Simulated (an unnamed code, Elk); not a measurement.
AlN at several volumes, all electrons

```yaml
crystal:
  lattice:
    - [0.00000, 1.97800, 1.97800]
    - [1.97800, 0.00000, 1.97800]
    - [1.97800, 1.97800, 0.00000]
  atoms:
    - { symbol: Al, position: [0.00000, 0.00000, 0.00000] }
    - { symbol: N, position: [0.50000, 0.50000, 0.50000] }
```

Atoms are numbered in the order listed.

The geometry is COD entry 1523095, unchecked; take it as a test cell.

These are results of DFT, PBE, all-electron APW+lo, Dirac cores, scalar-relativistic bands in Elk 11.2.3 with local patches, not measurements.

Sampling and basis: a Γ-centred 10×10×10 k mesh, Fermi–Dirac smearing of 0.0272 eV, R·Kmax = 8 on the mean sphere radius, lmax = 10, no spin polarisation; local orbitals for empty d or f shells were added to the species files; the unnamed code's LAPW agrees with Elk's plain run of this crystal within 0.15 eV in the gap (where the two part, Elk's levels and gaps are left out).

Sphere radii are held at Al 1.88, N 1.54 bohr in all runs.

```csv
run,gap on the k mesh (eV),sphere charge Al1 (e),sphere charge N2 (e)
V/V(cell) = 0.94,5.09,10.920,6.046
V/V(cell) = 0.96,5.13,10.893,6.024
V/V(cell) = 0.98,5.18,10.869,6.003
V/V(cell) = 0.99,5.19,10.857,5.992
V/V(cell) = 1,5.21,10.846,5.982
V/V(cell) = 1.01,5.19,10.835,5.972
V/V(cell) = 1.02,5.09,10.824,5.963
V/V(cell) = 1.04,4.90,10.804,5.944
V/V(cell) = 1.06,4.71,10.784,5.926
```

Wall time of the runs with 2 atoms in the input: unnamed code, 7.7 s. They ran on one thread of Arm Neoverse N1 or Arm Neoverse V2 (where recorded). Some hosts were shared, and the unnamed code was a development build.
